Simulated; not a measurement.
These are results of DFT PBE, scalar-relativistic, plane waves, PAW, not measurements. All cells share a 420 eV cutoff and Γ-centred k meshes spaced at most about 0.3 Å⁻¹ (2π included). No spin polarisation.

These are static total energies at zero pressure.

Two forms of BaF2 were relaxed alike.

1.

```
Ba F
1.0
     6.78958    0.00000    0.00000
     0.00000    4.10760    0.00000
     0.00000    0.00000    7.98818
Ba F
4 8
Direct
  0.25013 0.75000 0.11078
  0.24987 0.25000 0.61078
  0.74987 0.25000 0.88922
  0.75013 0.75000 0.38922
  0.02262 0.25000 0.33643
  0.64083 0.25000 0.57281
  0.97738 0.75000 0.66357
  0.35917 0.75000 0.42719
  0.47738 0.75000 0.83643
  0.85917 0.75000 0.07281
  0.14083 0.25000 0.92719
  0.52262 0.25000 0.16357
```

2.

```
Ba F
1.0
     0.00000    3.12239    3.12239
     3.12239    0.00000    3.12239
     3.12239    3.12239    0.00000
Ba F
1 2
Direct
  0.00000 0.00000 0.00000
  0.25000 0.25000 0.25000
  0.75000 0.75000 0.75000
```

**Question.** Which form is favoured at zero pressure, and by what margin per atom?

**Answer.** Cell 2 is lower, by 41 meV/atom. Cell 1 has space group Pnma (No. 62), 18.6 Å³/atom and a gap of 6.96 eV on its mesh; cell 2 has the fluorite type, space group Fm-3m (No. 225), 20.3 Å³/atom and a gap of 6.75 eV. Counting F atoms around Ba (those within 1.25 times the shortest such distance or 1.15 times the sum of covalent radii; a plus sign parts nearer from farther groups), cell 1 has Ba 7+2 and cell 2 has Ba 8. The lower one is the more open, so pressure narrows the difference. In cell 1, Ba has 7 F at 2.63–2.80 Å and 2 F at 3.14 Å; F on its first site is surrounded by 3 Ba at 2.68–2.80 Å, 2 Ba at 3.14 Å and 8 F at 3.14–3.37 Å; around F on its second site lie 4 Ba at 2.63–2.67 Å and 8 F at 3.04–3.37 Å. In cell 2, Ba has 8 F at 2.70 Å; F is surrounded by 4 Ba at 2.70 Å and 6 F at 3.12 Å. Origin: cell 1, reached from a Materials Project cell; cell 2, reached from a cell as deposited in COD, among other starts. Checks on cell 2: no imaginary mode on a 2×2×2 q mesh.

Kohn–Sham gaps at this level usually fall short of measured ones.
